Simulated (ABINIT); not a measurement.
The system is CsCaH3.

```
CELL_PARAMETERS angstrom
4.62119 0.00000 0.00000
0.00000 4.62119 0.00000
0.00000 0.00000 4.62119
ATOMIC_POSITIONS crystal
Cs 0.00000 0.00000 0.00000
Ca 0.50000 0.50000 0.50000
H 0.50000 0.50000 0.00000
H 0.00000 0.50000 0.50000
H 0.50000 0.00000 0.50000
```

The cell comes from a database or a generator and needn't be the stable form of this composition.

| Property | Result |
| --- | --- |
| Program | ABINIT 10.8.3 (patched build) |
| Task | single point |
| Functional | PBE |
| Potentials or basis | JTH PAW PBE v2.0 |
| Cutoff | 680 eV |
| k mesh | 6 × 6 × 6 |
| Occupations | fermi-dirac, width 0.05 eV |
| Spin | no spin polarisation |

On this cell: pressure -0.1 GPa; largest force zero by symmetry; band gap on the k mesh 3.15 eV, direct.

The same run follows on a disturbed copy (atoms moved at random, drawn with an rms of 0.05 Å):

```
CELL_PARAMETERS angstrom
4.62119 0.00000 0.00000
0.00000 4.62119 0.00000
0.00000 0.00000 4.62119
ATOMIC_POSITIONS crystal
Cs 0.00292 0.99802 0.98641
Ca 0.49221 0.49721 0.50022
H 0.49708 0.50307 0.00006
H 0.00222 0.50439 0.49915
H 0.51088 0.00386 0.50801
```

What changes?

The energy moves by +2.3 meV/atom; pressure -0.1 GPa; largest force 0.239 eV/Å; band gap on the k mesh 3.15 eV, direct.

Forces on the atoms (eV/Å):
```
Cs  -0.044  0.014  0.102
Ca   0.210  0.105 -0.045
H   -0.003 -0.015 -0.007
H   -0.110 -0.020 -0.009
H   -0.052 -0.083 -0.041
```

Caveats: spin-orbit coupling is left out, which moves the levels of the heavy elements.

A k mesh can miss the band edges.

Cost: of two timed runs behind this (PBE single point; inputs of 5 atoms), the shorter took 52 s of wall time and the longer 4.6 min, on one thread of Intel Xeon at 2.7 GHz. Launch command: `abinit run.abi > log 2>&1`. The hosts were shared, so the times are rough.
